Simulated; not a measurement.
## CaZn2As2, a database entry at a rescaled volume

```
CELL_PARAMETERS angstrom
4.16526 0.00000 0.00000
-2.08263 3.60722 0.00000
0.00000 0.00000 7.01549
ATOMIC_POSITIONS crystal
As 0.33330 0.66670 0.25830
As 0.66670 0.33330 0.74170
Ca 0.00000 0.00000 0.00000
Zn 0.33330 0.66670 0.63030
Zn 0.66670 0.33330 0.36970
```

Single point with r2SCAN, no spin polarisation. Cutoff 500 eV, PAW datasets, 7×7×4 Γ-centred k mesh, fermi-dirac filling (width 0.1 eV).

**Question.** What do density and ELF say about some of the short contacts?

**Answer.** As–Zn at 2.53 Å: least valence density 0.37 e/Å³ and ELF 0.38 there. Ca–As at 3.01 Å: least valence density 0.14 e/Å³ and ELF 0.11 there, a closed-shell (ionic or weak) contact. Ca–Zn at 3.54 Å: least valence density 0.07 e/Å³ and ELF 0.04 there. Both are smooth PAW fields, read partly inside the augmentation spheres.

**Question.** Is the cell too large or too small?

**Answer.** The pressure is -0.9 GPa (compression positive), so with the atoms held at these fractions the cell would first shrink.

**Question.** Is it stable against the elements?

**Answer.** -0.80 eV an atom against the elements' usual phases (free molecules for gases, crystals otherwise, with no correction for O₂ or N₂), so it is bound against them; other compounds may still compete. Relaxing would lower it.

**Question.** Which element gives electrons and which takes them?

**Answer.** Bader charges in e: Ca +1.45, Zn +0.57, As -1.29. In the mean Ca gives up most and As takes most.

**Question.** What is the band gap?

**Answer.** The gap is 0.85 eV, direct at the points sampled. A semilocal functional usually gives too small a gap.

Origin: a database entry at a rescaled volume.

Cost: the run behind this (5 atoms in its input) took 81 s (wall time) on one thread of Intel Xeon Platinum 8375C (Ice Lake). The command was `dft run input.yaml --threads 1 --pin off --max-ram 2560MiB --backend cpu --events-out ev --progress --plain --runs-dir out`. The host was shared with other jobs. The program was a development build.
